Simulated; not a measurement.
**Bilayer ZrS: what a tunnelling microscope would see**

The task: relax bilayer ZrS and compute the vacuum tail of its states by energy, as an STM tip samples it.

Computed with an electronic-structure code (DFT PBE+D3(BJ), scalar-relativistic, plane waves, PAW, unless a step's input says otherwise).

### 1 Starting point

The structure is tetragonal, space group P4/nmm (No. 129). The conventional cell has a = 3.550 Å, b = 3.550 Å, c = 27.222 Å, α = 90.00°, β = 90.00°, γ = 90.00°. Around S (site symmetry 4mm) lie 4 Zr at 2.62 Å. Zr (site symmetry 4mm) is surrounded by 4 S at 2.62 Å.

Coordinates:

```
CELL_PARAMETERS angstrom
3.55000 0.00000 0.00000
0.00000 3.55000 0.00000
0.00000 0.00000 27.22220
ATOMIC_POSITIONS crystal
S 0.00000 0.50000 0.31225
Zr 0.50000 0.00000 0.34006
Zr 0.00000 0.50000 0.42814
S 0.50000 0.00000 0.45596
S 0.00000 0.50000 0.54404
Zr 0.50000 0.00000 0.57186
Zr 0.00000 0.50000 0.65994
S 0.50000 0.00000 0.68775
```

Two layers cut from the bulk, bulk lattice in the plane.

### 2 Relaxing the atoms

input.yaml

```yaml
crystal:
  lattice:
    - [3.55, 0.0, 0.0]
    - [0.0, 3.55, 0.0]
    - [0.0, 0.0, 27.2221999377]
  atoms:
    - { symbol: S, position: [0.0, 0.5, 0.3122451536] }
    - { symbol: Zr, position: [0.5, 0.0, 0.3400606841] }
    - { symbol: Zr, position: [0.0, 0.5, 0.4281432111] }
    - { symbol: S, position: [0.5, 0.0, 0.4559587416] }
    - { symbol: S, position: [0.0, 0.5, 0.5440412584] }
    - { symbol: Zr, position: [0.5, 0.0, 0.5718567889] }
    - { symbol: Zr, position: [0.0, 0.5, 0.6599393159] }
    - { symbol: S, position: [0.5, 0.0, 0.6877548464] }
basis:
  ecutwfc: 420
  fft_grid_basis: typed
kpoints:
  mp_grid: { grid: [7, 7, 1] }
hamiltonian:
  xc: pbe
  dispersion: d3bj
scf:
  occupations: { method: gaussian, width: 0.05 }
output:
  forces: true
  eigenvalues: true
efield:
  axis: 3
  dipole_correction: true
  ramp_width: 0.04
relax:
  adjacent_minimum: "off"
  f_tol: 0.04
  max_steps: 40
```

Started as:

```console
dft run input.yaml --threads 1 --pin off --max-ram 2211MiB --backend cpu --events-out ev --progress --plain --runs-dir out
```

Output, shortened:

```text
Warning: RAYON_NUM_THREADS=1 ignored (pool sized by the plan → 1); use --threads N
[...]
Pseudopotentials: kind: paw
Pseudopotential: S, paw, valence charge 6, recommended cutoff 420 eV (normal), S.paw
Pseudopotential: Zr, paw, valence charge 12, recommended cutoff 420 eV (normal), Zr.paw
Functional definition: PBE
[...]
Crystal: 8 atoms, lattice volume = 343.068 Å³
Basis set: ecut = 420 eV, 6687 PW (Γ), exchange–correlation on 48×48×384 points (8 copies of the dense FFT grid, shifted against one another)
Bands: 44, of which v1, the nominal top of the filled ones, is band 36 counted from 1 (35 counted from 0)
Symmetry: 8 space group operations
k-points: 10 of 49
[...]
SCF iter   1: F=—  HF=-20357.192558 eV  |F-HF|=—  |Δ(HF+E_count)|=         —  Δρ=3.28e-3  dr2=7.49e-2  ethr=1.77e-3  p=0.000 e·Å  D=7.84e-14 V/Å  ΔV_dip=-0.00 eV  dr2_dipole=1.82e-9  V_vac-E_F(+/−)=3.78/3.78 eV  ⟨swp⟩=8.2  Hψ=2027  notcnv=0
[...]
relax step   1: F+E_penalty+E_count = -20357.19764363 eV  Δ(F+E_penalty+E_count) = +0.000e0 eV  max|allowed force component| = 9.659e-1 eV/Å  Δτ_max = 0.0000 Å  (6 SCF iters, dr2 threshold 4.00e-5 eV, accepted)
[...]
relax step   3: F+E_penalty+E_count = -20357.87531128 eV  Δ(F+E_penalty+E_count) = -3.494e-1 eV  max|allowed force component| = 8.917e-1 eV/Å  Δτ_max = 0.1960 Å  (6 SCF iters, dr2 threshold 2.53e-5 eV, accepted)
[...]
Free energy (F): -20358.358127 eV
[...]
E sigma→0 (E₀):  -20358.355252 eV
Entropy (-TS):   -0.005750 eV (-0.719 meV/atom)
Fermi energy:    4.067433 eV
Dipole field:    D = -0.000000 V/Å  (p = -0.000000 e·Å, saw-weighted, corrected)
Work function:   Φ+ = 3.3567 eV   Φ− = 3.3567 eV
Levels:          The Fermi level and band energies are counted from a zero that moves with the ramp; work functions are not
[...]
--- Forces (eV/Å), atoms counted from 1 ---
  atom   1  S      0.00000000     0.00000000    -0.00334119
  atom   2  Zr     0.00000000     0.00000000     0.00084316
  atom   3  Zr    -0.00000000     0.00000000     0.00482620
  atom   4  S     -0.00000000     0.00000000    -0.01525703
  atom   5  S     -0.00000000     0.00000000     0.01525850
  atom   6  Zr    -0.00000000     0.00000000    -0.00482620
  atom   7  Zr     0.00000000     0.00000000    -0.00084429
  atom   8  S      0.00000000     0.00000000     0.00334082
[...]
--- Band table (eV; the first three rows and the last of 10) ---
[...]
--- Relaxed structure (9 steps of the walk, 9 accepted, 0 SCFs on fresh bases) ---
  F+E_penalty+E_count = -20358.35812684 eV   max|allowed force component| = 1.526e-2 eV/Å
  atoms:
    - { symbol: S, position: [5.727140927273883e-35, 0.5, 0.3380095849834999] }
    - { symbol: Zr, position: [0.5, 0.0, 0.36466833593419784] }
    - { symbol: Zr, position: [-5.462240791877312e-35, 0.5, 0.43795101615936904] }
    - { symbol: S, position: [0.5, 0.0, 0.4593683696370764] }
    - { symbol: S, position: [-3.0887355787240277e-35, 0.5, 0.5406316264237648] }
    - { symbol: Zr, position: [0.5, 0.0, 0.5620489840678301] }
    - { symbol: Zr, position: [-4.5297923152813787e-35, 0.5, 0.6353316654748276] }
    - { symbol: S, position: [0.5, 0.0, 0.6619904173194341] }
```

Wall time 2.4 min (1 thread of Arm Neoverse V1, shared host); peak memory 0.49 GiB.

Relaxation path:

```
step  E - E(step 1) (eV/cell)  largest force component (eV/Å)
   1                   0.0000                          0.9659
   2                  -0.3283                          0.6364
   3                  -0.6777                          0.8917
   4                  -0.9201                          0.4497
   5                  -1.1050                          0.4234
   6                  -1.1081                          0.3214
   7                  -1.1587                          0.1045
   8                  -1.1598                          0.0726
   9                  -1.1605                          0.0153
```

Step 1 is the start.

A dipole layer in the vacuum cancels the field that periodic copies would set up if the slab's two faces differ.

Read from this run: work function 3.36 eV.

(Part 1 of 2 ends here.)
